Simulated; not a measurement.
Crystal: Ga2O3.

```
CELL_PARAMETERS angstrom
2.31792 1.25813 4.47427
-2.55099 1.42870 4.54915
0.03118 -3.00436 4.61371
ATOMIC_POSITIONS crystal
Ga 0.35532 0.35765 0.35486
Ga 0.14258 0.14427 0.14809
Ga 0.64685 0.64193 0.64522
Ga 0.85929 0.85231 0.85450
O 0.55159 0.94818 0.25058
O 0.24989 0.55250 0.94857
O 0.94469 0.25449 0.54970
O 0.44761 0.05485 0.74695
O 0.74922 0.44350 0.05594
O 0.05295 0.75033 0.44558
```

* Program: an electronic-structure code
* Task: relaxation of cell and atoms
* Functional: BLYP
* Potentials or basis: built-in PAW
* Cutoff: 420 eV (not typed: the program's choice for these potentials)
* k mesh: 7 × 7 × 6
* Occupations: fermi-dirac, width 0.05 eV
* Spin: no spin polarisation

At the start: volume 9.60 Å³/atom.

Where does the relaxation end?

It ends after 11 steps and the volume is 10.35 Å³/atom (+7.8 %); space group R-3c (No. 167, to 0.05 Å).

Step by step:
| step | energy change (eV) | largest force (eV/Å) | volume (Å³) |
| --- | --- | --- | --- |
| 1 | 0.0000 | 0.9644 | 96.04 |
| 2 | -0.5813 | 0.5445 | 100.06 |
| 3 | -0.6998 | 0.0424 | 103.27 |
| 4 | -0.7036 | 0.0064 | 102.92 |
| 5 | -0.7037 | 0.0011 | 102.91 |
| 6 | -0.7904 | 0.0132 | 102.91 |
| 7 | -0.7921 | 0.0040 | 103.47 |
| 8 | -0.7919 | 0.0003 | 103.51 |
| 9 | -0.7958 | 0.0006 | 103.51 |
| 10 | -0.7958 | 0.0002 | 103.51 |
| 11 | -0.7958 | 0.0001 | 103.51 |

Final structure:
```
CELL_PARAMETERS angstrom
2.55143 1.47285 4.59003
-2.55153 1.47292 4.59012
0.00002 -2.94630 4.59034
ATOMIC_POSITIONS crystal
Ga 0.35643 0.35642 0.35645
Ga 0.14357 0.14357 0.14356
Ga 0.64357 0.64357 0.64355
Ga 0.85643 0.85643 0.85644
O 0.55369 0.94631 0.25000
O 0.25000 0.55369 0.94630
O 0.94631 0.25000 0.55370
O 0.44631 0.05369 0.75000
O 0.75000 0.44631 0.05370
O 0.05369 0.75000 0.44630
```

Caveat: the plane-wave basis is chosen anew once the cell has moved, so the energies of steps on either side of that aren't comparable; the pressure holds a Pulay correction of +1.0 GPa for the finite cutoff; the PAW data sets come from PBE, with cores solved anew for the run's functional, which leaves a small shift of forces and pressure.

Run time: the BLYP cell relaxation behind this (10 atoms in its input) took 4.5 min of wall time on 4 threads of Arm Neoverse V2, with a peak memory of 0.89 GiB. Launch command: `dft run input.yaml --threads 4 --pin off --max-ram 11264MiB --backend cpu --events-out ev --progress --plain --runs-dir out`. The host was shared, and the program was a development build.
